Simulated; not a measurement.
# CdTe: stiffness from a series of strains

```
CELL_PARAMETERS angstrom
3.06529 -3.09461 0.00000
3.06529 3.09461 0.00000
0.00000 0.00000 6.09065
ATOMIC_POSITIONS crystal
Cd 0.27703 0.72297 0.75000
Cd 0.72297 0.27703 0.25000
Te 0.76614 0.23386 0.75000
Te 0.23386 0.76614 0.25000
```

Atom numbers follow the list: Cd1, Cd2, Te3, Te4.

The cell is the one relaxed in the Materials Project (mp-1066480), not relaxed further here; entries there can be hypothetical.

Spin–orbit coupling is left out, though it moves levels of the heavy atoms by tenths of an eV or more.

These are results of DFT, PBE, all-electron LAPW, scalar-relativistic, not measurements.

Numerical set-up: a Γ-centred 9×9×6 k mesh, Fermi–Dirac smearing of 0.05 eV, basis error target 1 meV/atom, no spin polarisation.

The strain is applied along the Cartesian axes of the cell as listed (the other components stay zero). Fractional coordinates are held (clamped ions).

σ is the change of stress from the unstrained cell, whose pressure is -0.25 GPa (positive in compression); in σ tension is positive, so slopes are stress–strain coefficients at that pressure. In a metal the k mesh adds noise.

Only quantities that a quadratic follows smoothly over the whole series are listed; rougher ones are left out.

| εxx = εyy | σzz (GPa) | σxx (GPa) |
| --- | --- | --- |
| -0.0300 | -2.00 | -4.01 |
| -0.0200 | -1.30 | -2.48 |
| -0.0100 | -0.63 | -1.15 |
| 0.0000 | 0.00 | 0.00 |
| 0.0200 | 1.14 | 1.84 |
| 0.0300 | 1.64 | 2.56 |

**Question.** Fit the series and read off the stiffness at zero strain.

**Answer.** Least-squares fits y = p0 + p1 x + p2 x² to the rows give σzz (GPa): p1 = 60.8, p2 = -200; σxx (GPa): p1 = 109, p2 = -820. So C13 + C23 = 61 GPa and C11 + C12 = 109 GPa, for these axes.

**Question.** One run, at εxx = εyy = 0.0100, is withheld. Predict its row.

**Answer.** The fits give 0.59, 1.02; the run gave 0.59, 0.99.

Timing: 7 timed runs behind this (inputs of 4 atoms) needed 53 s to 2.2 min of wall time each (median 1.7 min), on one thread of Arm Neoverse V1 or Intel Xeon 6975P-C (Granite Rapids), where recorded. Launch command of the longest: `dft run input.yaml --threads 1 --pin off --max-ram 4096MiB --backend cpu --events-out ev --progress --plain --runs-dir out`. Some hosts were shared, and the program was a development build.
